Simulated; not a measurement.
LuNiC2: the effect of functional

The system is LuNiC2.

```
CELL_PARAMETERS angstrom
3.44770 0.00000 0.00000
0.00000 2.22836 2.95700
0.00000 -2.22836 2.95700
ATOMIC_POSITIONS crystal
Lu 0.00000 0.99823 0.99823
Ni 0.50000 0.38891 0.38891
C 0.50000 0.54479 0.85307
C 0.50000 0.85307 0.54479
```

The cell is a database's computed one.

Alike in all runs:

* Program: an electronic-structure code
* Task: band structure
* Potentials or basis: all-electron LAPW, scalar-relativistic
* Basis error allowed: 0.002 eV/atom
* k mesh: 8 × 8 × 8
* Occupations: fermi-dirac, width 0.05 eV
* Spin: collinear spin, ferromagnetic start
* Starting moments: [0.0, 1.0, 0.0, 0.0] μB

```tsv
functional	cutoff	pressure (GPa)	largest force (eV/Å)
PBEsol	513 eV (chosen from the basis error)	-2.4	0.16
LDA	517 eV (chosen from the basis error)	-8.0	0.10
r2SCAN	513 eV (chosen from the basis error)	?	?
```

What does the run with functional r2SCAN give?

Pressure 0.7 GPa; largest force 0.10 eV/Å.

Caveats: the starting moments weren't kept.

Wall times with 4 atoms in the input: LDA band structure, 3.3 min; PBEsol band structure, 3.4 min; r2SCAN band structure, 4 min. They ran on 4 threads of Arm Neoverse V1. Each time covers all that its run computed. The hosts were shared with other jobs. The program was a development build.
